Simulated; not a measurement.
## One structure, 4 elements: BP, AlP, GaP, InP

Plane-wave DFT with scalar-relativistic PAW potentials, cutoff 420 eV, Γ-centred meshes chosen by cell and gap, Gaussian smearing with energies taken to zero width. Every cell was relaxed (cell and atoms) in a run of its own, within the symmetry of its start. Functional: PBE.

All members share space group F-43m and the same sites; only the element on one set of sites changes (B, Al, Ga, In). Members needn't be the stable form of their composition. Energies over the elements, where given, are against the elements' standard states in the same functional (H₂, N₂, O₂ and halogens uncorrected, Hg as a solid). The first member:

Space group F-43m (No. 216). a = 4.548 Å, b = 4.548 Å, c = 4.548 Å, α = 90.00°, β = 90.00°, γ = 90.00°
```json
{"atom": "B", "site": "4a", "symmetry": "-43m", "x": "0.0000", "y": "0.0000", "z": "0.0000"}
{"atom": "P", "site": "4d", "symmetry": "-43m", "x": "0.2500", "y": "0.2500", "z": "0.7500"}
```

| compound | V (Å³/atom) | a (Å) | gap on mesh (eV) | energy over elements (eV/atom) |
| --- | --- | --- | --- | --- |
| BP | 11.76 | 4.548 | 1.25 | -0.429 |
| GaP | 20.85 | 5.505 | 1.58 | -0.432 |
| InP | 26.46 | 5.960 | 0.44 | -0.245 |

Predict the member with Al.

V (Å³/atom) 20.88, a (Å) 5.507, gap on mesh (eV) 1.63, energy over elements (eV/atom) -0.633. Interpolating linearly in period between B and Ga would give 16.31 Å³/atom (21.9 % too small) and a gap of 1.42 eV, with -0.431 eV/atom over the elements. Over the whole series the volume has no steady trend down the group (least for B); the gap has no steady trend; binding against the elements is strongest for Al. Ga is no larger than Al here (20.85 against 20.88 Å³/atom), as one expects from the filled 3d shell's poor screening.

Run times: 9 timed runs behind this needed 0.82 to 31 s of wall time each (median 3.9 s), on 1 to 8 threads of various Arm Neoverse and Intel Xeon processors (where recorded). Some hosts were shared, so the times are rough. The program was a development build.
